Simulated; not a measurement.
HfNCl (R-3m) from a database of computed structures was relaxed with 3 functionals, cell and atoms free, the symmetry of the start kept (meshes: PBE-D3(BJ) 8×8×8, r2SCAN+rVV10 8×8×8, PBE-D4 8×8×8). Calculated for a static, non-magnetic cell.

The PBE-D4 result:
```cif
data_structure
_symmetry_space_group_name_H-M 'P 1'
_symmetry_Int_Tables_number 1
_cell_length_a 9.5696
_cell_length_b 9.5696
_cell_length_c 9.5696
_cell_angle_alpha 21.538
_cell_angle_beta 21.538
_cell_angle_gamma 21.538
_cell_volume 103.49
loop_
_atom_site_label
_atom_site_type_symbol
_atom_site_fract_x
_atom_site_fract_y
_atom_site_fract_z
_atom_site_occupancy
Hf1 Hf 0.87979 0.87979 0.87979 1
Hf2 Hf 0.12021 0.12021 0.12021 1
N1 N 0.80266 0.80266 0.80266 1
N2 N 0.19734 0.19734 0.19734 1
Cl1 Cl 0.61100 0.61100 0.61100 1
Cl2 Cl 0.38900 0.38900 0.38900 1
```

The symmetry is R-3m (No. 166, trigonal); a = 3.576 Å, c = 28.033 Å in the conventional setting, 17.25 Å³ an atom. Hf is surrounded by 4 N at 2.11–2.16 Å and 3 Cl at 2.75 Å; N is surrounded by 4 Hf at 2.11–2.16 Å; Cl is surrounded by 3 Hf at 2.75 Å.

(1) What lattice does PBE-D3(BJ) give?

(2) How does the cell change with r2SCAN+rVV10?

(3) How do the relaxed cells compare with measured ones?

## Answers

(1) a = 3.574 Å, c = 27.670 Å; the volume differs by -1.4 % from PBE-D4's. Hf has 4 N at 2.11–2.17 Å and 3 Cl at 2.74 Å; N has 4 Hf at 2.11–2.17 Å; Cl has 3 Hf at 2.74 Å.

(2) a = 3.565 Å, c = 27.677 Å; the volume differs by -1.9 % from PBE-D4's. Around Hf lie 4 N at 2.11–2.16 Å and 3 Cl at 2.74 Å; around N lie 4 Hf at 2.11–2.16 Å; around Cl lie 3 Hf at 2.74 Å.

(3)
Calculation and measurement side by side:
- Lattice constant a, measured 3.58 Å: PBE-D3(BJ) 3.574 (-0.2 %), r2SCAN+rVV10 3.565 (-0.4 %), PBE-D4 3.576 (-0.1 %). Source: 3.58 Å (a, hexagonal setting; powder XRD; powder; “Superconductivity in Ybx(Me)yHfNCl (Me = NH3 and THF)”, 2012, arxiv:1207.2073).
- Lattice constant c, measured 27.71 Å: PBE-D3(BJ) 27.670 (-0.1 %), r2SCAN+rVV10 27.677 (-0.1 %), PBE-D4 28.033 (+1.2 %). Source: 27.71 Å (c, hexagonal setting; powder XRD; powder; “Superconductivity in Ybx(Me)yHfNCl (Me = NH3 and THF)”, 2012, arxiv:1207.2073).
The calculated lattice is static; the measured one holds thermal expansion and zero-point motion. Reports marked as nanostructured, strained, doped, implanted or mixed samples, and transport gaps, were set aside.

Spin-orbit coupling is left out, which matters wherever the heavy atoms make up the band edges.

Wall times with 6 atoms in the input: PBE band structure, 11 s; PBE-D4 relaxation, 52 s; PBE-D3(BJ) relaxation, 55 s; r2SCAN+rVV10 relaxation, 2.1 min. They ran on 4 threads of Arm Neoverse N1. Launch command: `dft run input.yaml --threads 4 --pin off --max-ram 7372MiB --backend cpu --events-out ev --progress --plain --runs-dir out`. This isn't a like-for-like benchmark. The hosts were shared, and the program was a development build.
